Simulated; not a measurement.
**TcO2 under changes of volume**

One of the cells (10.500 Å³/atom); the others are scaled copies at fixed shape and fractional positions:

```
Tc O
1.0
     4.79507    0.00000    0.00000
     0.00000    4.79507    0.00000
     0.00000    0.00000    2.74008
Tc O
2 4
Direct
  0.00000 0.00000 0.50000
  0.50000 0.50000 0.00000
  0.21576 0.21576 0.00000
  0.28424 0.71576 0.50000
  0.78424 0.78424 0.00000
  0.71576 0.28424 0.50000
```

The cell comes from a database or a generator and needn't be the stable form of this composition.

```yaml
Program: an electronic-structure code
Functional: PBE
Potentials_or_basis: built-in PAW earlier set
Cutoff: "500 eV (not typed: the program's choice for these potentials)"
k_mesh: 6 × 6 × 10
Occupations: fermi-dirac, width 0.05 eV
Spin: no spin polarisation
```

```csv
volume (Å³/atom),energy over the lowest point (meV/atom),pressure (GPa),largest force (eV/Å)
9.870,?,?,?
10.080,38.43,20.0,0.090
10.290,17.03,12.9,0.038
10.500,4.53,6.4,0.010
10.710,0.00,0.7,0.056
10.920,2.61,-4.5,0.098
11.130,11.61,-9.1,0.138
```

**Question.** What does the run at 9.870 Å³/atom give?

**Answer.** Energy over the lowest point 69.78 meV/atom; pressure 28.1 GPa; largest force 0.146 eV/Å.

Worked out: A Birch-Murnaghan fit of order 3 (a polynomial in V^(-2/3)) to the other rows has its minimum at 10.73 Å³/atom with B0 = V·E''(V) = 275 GPa and B' = 4.6 at fixed shape and positions, which overstates the stiffness. It gives 69.78 meV/atom at 9.870 Å³/atom, against the run's 69.78, and -dE/dV = 28.0 GPa, against 28.1.

Energies are extrapolated to zero smearing.

Cost: 7 timed runs behind this (PBE single point; inputs of 6 atoms) took 2.3 to 3.4 s of wall time each (median 2.6 s), on 2 threads of Intel Xeon Platinum 8581C (Emerald Rapids). Launch command: `dft run input.yaml --threads 2 --pin off --max-ram 5120MiB --backend cpu --events-out ev --progress --plain --runs-dir out`. The hosts were shared with other jobs. The program was a development build.
